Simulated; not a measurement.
**What is wrong with this input? (Te2Mo)**

Intended: Te2Mo, r2SCAN, plane waves and PAW. The input:

```yaml
crystal:
  lattice:
    - [6.3616090156, 0.0, 0.0]
    - [0.0, 3.48040306, 0.0]
    - [-0.0857412231, 0.0, 36.1758904685]
  atoms:
    - { symbol: Te, position: [0.07915213, 0.75, 0.44347268] }
    - { symbol: Te, position: [0.92084787, 0.25, 0.55652732] }
    - { symbol: Te, position: [0.5707489, 0.25, 0.45929642] }
    - { symbol: Te, position: [0.4292511, 0.75, 0.54070358], spin: 2.0 }
    - { symbol: Mo, position: [0.81865244, 0.75, 0.50253463] }
    - { symbol: Mo, position: [0.18134756, 0.25, 0.49746537] }
basis:
  ecutwfc: 500
kpoints:
  mp_grid: { grid: [6, 10, 1] }
hamiltonian:
  xc: r2scan
scf:
  occupations: { method: gaussian, width: 0.1 }
output:
  forces: true
  stress: true
  eigenvalues: true
  populations: true
magnetization:
  spin_polarized: false
```

Command:

```bash
dft run input.yaml --threads 1 --pin off --max-ram 2560MiB --backend cpu --events-out ev --progress --plain --runs-dir out
```

From the log:

```text
Error: inconsistent input (magnetization.spin_polarized): false but per-atom `spin:`, `per_species`, `initial_magnetization`, `magnetic_field`, or `spin_locking` is set
```

Question: Name the fault and the cure.

Answer: The fault is starting moments without spin polarisation. Moments need two spin channels. The cure is the moments removed, as this run is meant to be without spin (a magnetic crystal would need spin polarisation switched on instead).

The change to the input:

```diff
 crystal:
   atoms:
-    - { symbol: Te, position: [0.4292511, 0.75, 0.54070358], spin: 2.0 }
+    - { symbol: Te, position: [0.4292511, 0.75, 0.54070358] }
-magnetization:
-  spin_polarized: false
```

The mended run converges, with a pressure of -0.01 GPa, a largest force of 0.084 eV/Å.

Time of the mended run: 2.7 min on 1 thread of Intel(R) Xeon(R) Platinum 8488C (Sapphire Rapids), on a shared host, peak memory 2.2 GiB.